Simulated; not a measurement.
# LaI (P6_3/mmc): zero-pressure volume and bulk modulus with BLYP

What volume and stiffness does BLYP give for LaI (P6_3/mmc)?

Program: an electronic-structure code. Level of theory: DFT BLYP, scalar-relativistic, plane waves, PAW. These are calculated values, not measurements.

1 further run of the same task is left out (set aside as unsound or not needed).

### 1 The system as given

It takes space group P6_3/mmc (No. 194, hexagonal). Conventional cell: a = 3.938 Å, b = 3.938 Å, c = 9.667 Å, α = 90.00°, β = 90.00°, γ = 120.00°. Around La (site symmetry -3m) lie 6 I at 3.32 Å. I (site symmetry -6m2) has 6 La at 3.32 Å as nearest neighbours.

Coordinates:

```
CELL_PARAMETERS angstrom
3.93830 0.00000 0.00000
-1.96915 3.41067 0.00000
0.00000 0.00000 9.66717
ATOMIC_POSITIONS crystal
La 0.00000 0.00000 0.00000
La 0.00000 0.00000 0.50000
I 0.33333 0.66667 0.25000
I 0.66667 0.33333 0.75000
```

At PBE, an earlier run found 1.10 GPa for this cell of 32.463 Å³/atom (8×8×4 mesh), a metal on this mesh.

### 2 At the given cell

File input.yaml:

```yaml
crystal:
  lattice:
    - [3.9383017191, 0.0, 0.0]
    - [-1.9691508596, 3.4106693365, 0.0]
    - [0.0, 0.0, 9.6671703696]
  atoms:
    - { symbol: La, position: [0.0, 0.0, 0.0] }
    - { symbol: La, position: [0.0, 0.0, 0.5] }
    - { symbol: I, position: [0.3333333333, 0.6666666667, 0.25] }
    - { symbol: I, position: [0.6666666667, 0.3333333333, 0.75] }
basis:
  ecutwfc: 420
  ecutrho_ratio: 4
kpoints:
  mp_grid: { grid: [8, 8, 4] }
hamiltonian:
  xc: blyp
scf:
  occupations: { method: gaussian, width: 0.05 }
output:
  forces: true
  stress: true
  eigenvalues: true
relax:
  f_tol: 0.02
  max_steps: 40
  cell: { stress_tol: 0.2, fix: [volume] }
```

Command:

```sh
$ dft run input.yaml --threads 4 --pin off --max-ram 6144MiB --backend cpu --events-out ev --progress --plain --runs-dir out
```

The runs that follow: A step to a new volume; A step to a new volume; A step to a new volume; Volume × 0.98 of the new zero; Volume × 1.02 of the new zero; Volume × 0.96 of the new zero; Volume × 1.04 of the new zero.

Before running it: what results should come out? Wanted: V0; B0; gap on the mesh.

**Answer**, as computed:

```
       quantity           value
             V0  36.439 Å³/atom
             B0          33 GPa
gap on the mesh    none (metal)
    time in all            39 s
```

**Reading.** BLYP puts the minimum at 36.44 Å³/atom, +12.2 % from the cell given, which stood at 1.1 GPa under PBE, with a bulk modulus of 33 GPa. The PAW datasets were made for PBE.

Wall times with 4 atoms in the input, where recorded: BLYP fixed-volume relaxation (8 runs), 4.2 to 6.8 s each; PBE fixed-volume relaxation, 7.1 s. They ran on 4 threads of Intel Xeon Platinum 8559C (Emerald Rapids). The times give a sense of scale, and aren't a controlled comparison. The hosts were shared, and the program was a development build.
